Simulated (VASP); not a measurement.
# CuI: molecular dynamics at constant pressure

CuI, F-43m (no. 216), 8 atoms in the cell. PBE, molecular dynamics; PAW potentials I, Cu (PBE set).

Ensemble: NpT; Target temperature (K): 300.

## Input

INCAR:
```
SYSTEM = CuI
GGA      = PE             ! functional
PREC     = Normal         ! precision mode
ENCUT    = 510            ! plane-wave cutoff, eV
EDIFF    = 1E-6           ! SCF threshold, eV
NELMIN   = 4            
NELM     = 60             ! most SCF steps
ALGO     = Normal         ! electronic algorithm
LREAL    = Auto         
LASPH    = .True.         ! aspherical terms in the spheres
ISMEAR   = 0              ! smearing method
SIGMA    = 0.05           ! smearing width, eV
ISYM     = 0            
LWAVE    = .False.        ! write WAVECAR
LCHARG   = .False.        ! write CHGCAR
IBRION   = 0              ! ionic algorithm
NSW      = 100            ! ionic steps
POTIM    = 3.0            ! step
TEBEG    = 300          
TEEND    = 300          
ISIF     = 3              ! what is computed and relaxed
MDALGO   = 3            
LANGEVIN_GAMMA= 10 10        
LANGEVIN_GAMMA_L= 10           
PMASS    = 20           
RANDOM_SEED= 325704 0 0   
KPAR     = 8             
```

KPOINTS:
```
Automatic mesh
0
Gamma
  3 3 3
  0 0 0
```

POSCAR:
```
CuI
1.0
    6.0630000000      0.0000000000      0.0000000000
    0.0000000000      6.0630000000      0.0000000000
    0.0000000000      0.0000000000      6.0630000000
I Cu
4 4
Direct
    0.0000000000      0.0000000000      0.0000000000
    0.0000000000      0.5000000000      0.5000000000
    0.5000000000      0.0000000000      0.5000000000
    0.5000000000      0.5000000000      0.0000000000
    0.2500000000      0.2500000000      0.2500000000
    0.2500000000      0.7500000000      0.7500000000
    0.7500000000      0.2500000000      0.7500000000
    0.7500000000      0.7500000000      0.2500000000
```

Commands:
```
cat potpaw_PBE.64/I/POTCAR potpaw_PBE.64/Cu/POTCAR > POTCAR
mpirun -np 8 vasp_std > vasp.out
```

## Result

- Mean volume (Å³/atom): 29.459
- Mean temperature of atoms and cell together (K): 247
- Rise of the mean potential energy above the start (meV/atom): 48.7
- Electronic steps per ionic step after the first: 9.1

Course of the run:

| Time (fs) | Temperature (K) | Potential energy less the first (meV/atom) | Volume (Å³/atom) |
|---|---|---|---|
| 3 | 357 | 0.0 | 27.860 |
| 27 | 316 | 16.1 | 27.995 |
| 48 | 248 | 26.8 | 28.716 |
| 72 | 238 | 38.3 | 29.379 |
| 93 | 193 | 48.5 | 29.909 |
| 117 | 196 | 49.7 | 30.263 |
| 141 | 198 | 42.2 | 29.823 |
| 162 | 178 | 43.9 | 28.989 |
| 186 | 168 | 47.6 | 28.365 |
| 210 | 261 | 44.9 | 28.881 |
| 231 | 302 | 46.5 | 29.607 |
| 255 | 265 | 54.8 | 30.025 |
| 276 | 263 | 59.0 | 30.236 |
| 300 | 309 | 51.4 | 29.242 |

REPORT:
```
MDALGO =   3
        LANGEVIN_GAMMA =    10.000   10.000
      LANGEVIN_GAMMA_L =    10.000
               SCALING =       0
                 CNEXP =     9.000   14.000
                 PMASS =    20.00000
   LATTICE_CONSTRAINTS =   T T T (X,Y,Z) = 9 degree(s) of freedom
           RANDOM_SEED =            325704                0                0

   original number of atomic DOF:         24
   number of independent constraints:      0
   number of active DOF:                  24

========================================
         MD step No.       1
========================================

  Atomic velocities initialized by STEP_tb

  Lattice velocities initialized by STEP_tb

   p_b>      0.000      3.619      1.487      5.106

   t_b>    300.000    302.183    502.206    356.735

  >Energies
                    E_tot             E_pot             E_kin               EPS                ES
   e_b>   -0.21737735E+02   -0.22244966E+02    0.50723053E+00    0.00000000E+00    0.00000000E+00

           RANDOM_SEED =            325704              132                0

[... steps left out ...]

========================================
         MD step No.     100
========================================

   p_b>      0.000     -1.312      1.276     -0.036

   t_b>    300.000    238.931    497.403    309.423

  >Energies
                    E_tot             E_pot             E_kin               EPS                ES
   e_b>   -0.21393932E+02   -0.21833892E+02    0.43995944E+00    0.00000000E+00    0.00000000E+00

           RANDOM_SEED =            325704             6666                0
```

OSZICAR:
```
N       E                     dE             d eps       ncg     rms          rms(c)
DAV:   1     0.621054472776E+03    0.62105E+03   -0.28580E+04  1204   0.177E+03
DAV:   2     0.580040252575E+02   -0.56305E+03   -0.55071E+03  1204   0.397E+02
DAV:   3    -0.174899412048E+02   -0.75494E+02   -0.74031E+02  1540   0.172E+02
DAV:   4    -0.230364845087E+02   -0.55465E+01   -0.55222E+01  1928   0.470E+01
DAV:   5    -0.231096155690E+02   -0.73131E-01   -0.73084E-01  1903   0.675E+00    0.104E+01
DAV:   6    -0.227735686392E+02    0.33605E+00   -0.16921E+01  1668   0.645E+01    0.647E+00
DAV:   7    -0.222376491749E+02    0.53592E+00   -0.38904E+00  1570   0.394E+01    0.344E+00
DAV:   8    -0.222686832252E+02   -0.31034E-01   -0.39011E-01  1904   0.586E+00    0.130E+00
DAV:   9    -0.222439384576E+02    0.24745E-01   -0.13934E-01  1757   0.654E+00    0.404E-01
DAV:  10    -0.222448358613E+02   -0.89740E-03   -0.82463E-03  1556   0.530E-01    0.210E-01
DAV:  11    -0.222449144384E+02   -0.78577E-04   -0.24932E-03  1949   0.104E+00    0.419E-02
DAV:  12    -0.222449739132E+02   -0.59475E-04   -0.76893E-04  1752   0.635E-01    0.619E-02
[... left out ...]
DAV:   3    -0.218356361410E+02    0.18741E-01   -0.12677E-01  1397   0.716E+00    0.346E-01
DAV:   4    -0.218344472711E+02    0.11889E-02   -0.16063E-02  1839   0.201E+00    0.252E-01
DAV:   5    -0.218340081257E+02    0.43915E-03   -0.18786E-03  1853   0.134E+00    0.206E-01
DAV:   6    -0.218339545837E+02    0.53542E-04   -0.48129E-04  1877   0.340E-01    0.148E-01
DAV:   7    -0.218339008443E+02    0.53739E-04   -0.19136E-04  1951   0.359E-01    0.282E-02
DAV:   8    -0.218338886501E+02    0.12194E-04   -0.12592E-04  1925   0.329E-01    0.183E-02
DAV:   9    -0.218338922005E+02   -0.35504E-05   -0.43524E-05  1845   0.105E-01    0.208E-02
DAV:  10    -0.218338918396E+02    0.36091E-06   -0.31799E-06   934   0.400E-02
    100 T=   309. E= -.21393932E+02 F= -.21833892E+02 E0= -.21833892E+02  EK= 0.43996E+00 SP= 0.00E+00 SK= 0.00E+00
```

Limits: 300 fs of 8 atoms are too short for converged averages; the cell still swings from its start, so the mean volume isn't the equilibrium one; only differences between settings count.

VASP 6.6.1 took 1159 s on 8 cores (Intel Xeon Platinum 8259CL @ 2.50GHz (Skylake/Cascade Lake)), a shared host.
